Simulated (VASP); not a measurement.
A run of VASP 6.6.1 is set up as follows.

File POSCAR:

```
MgSe
1.0
    0.0000000000      2.8554778772      2.8554778772
    2.8554778772      0.0000000000      2.8554778772
    2.8554778772      2.8554778772      0.0000000000
Se Mg
1 1
Direct
    0.5000000000      0.5000000000      0.5000000000
    0.0000000000      0.0000000000      0.0000000000
```

INCAR.step1

```
SYSTEM = MgSe
ALGO = Normal
EDIFF = 1E-5
ENCUT = 520
GGA = PE
ISIF = 2
ISMEAR = -1
LASPH = .True.
LCHARG = .False.
LREAL = .False.
LWAVE = .True.
NELM = 100
PREC = Accurate
SIGMA = 0.1
```

The input INCAR.step2:

```
SYSTEM = MgSe
AEXX = 1.0
AGGAC = 0.0
ALDAC = 0.0
ALGO = Normal
EDIFF = 1E-8
ENCUT = 520
GGA = PE
HFRCUT = -1
ISIF = 2
ISMEAR = -1
ISTART = 1
IVDW = 13
LASPH = .True.
LCALCEPS = .True.
LCHARG = .False.
LHFCALC = .True.
LREAL = .False.
LWAVE = .False.
NELM = 100
PREC = Accurate
PRECFOCK = Fast
SIGMA = 0.1
```

KPOINTS

```
k-points
0
Gamma
  4 4 4
  0 0 0
```

Potentials or basis: VASP PAW PBE potentials, release 64 (Se, Mg).

Launch:

```bash
$ cat potpaw_PBE.64/Se/POTCAR potpaw_PBE.64/Mg/POTCAR > POTCAR
$ cp INCAR.step1 INCAR
$ mpirun -np 1 vasp_std > vasp.out
$ cp INCAR.step2 INCAR
$ mpirun -np 1 vasp_std > vasp.out
```

Task: What does it give for the electronic dielectric tensor (diagonal)?

Result: 4.37.

Task: Predict the Born charges (mean of the diagonal).

Result: Se -2.57; Mg +2.57 e.

Task: What does it give for the band gap on the k mesh?

Result: 8.26 eV, indirect (least direct gap 9.02 eV).

Dipole moments of the cell (e·Å, modulo the quantum): ionic -17.133, -17.133, -17.133; electronic 0.000, 0.000, 0.009

Caveat: the k mesh is coarse (spacing up to 0.48 Å⁻¹), so the values aren't converged, least of all with exact exchange. A k mesh can miss the band edges.

The VASP run behind this (2 atoms in its input) took 9 min on one MPI rank of Intel Xeon Platinum 8559C (Emerald Rapids). The host was shared with other jobs, which can slow a run.
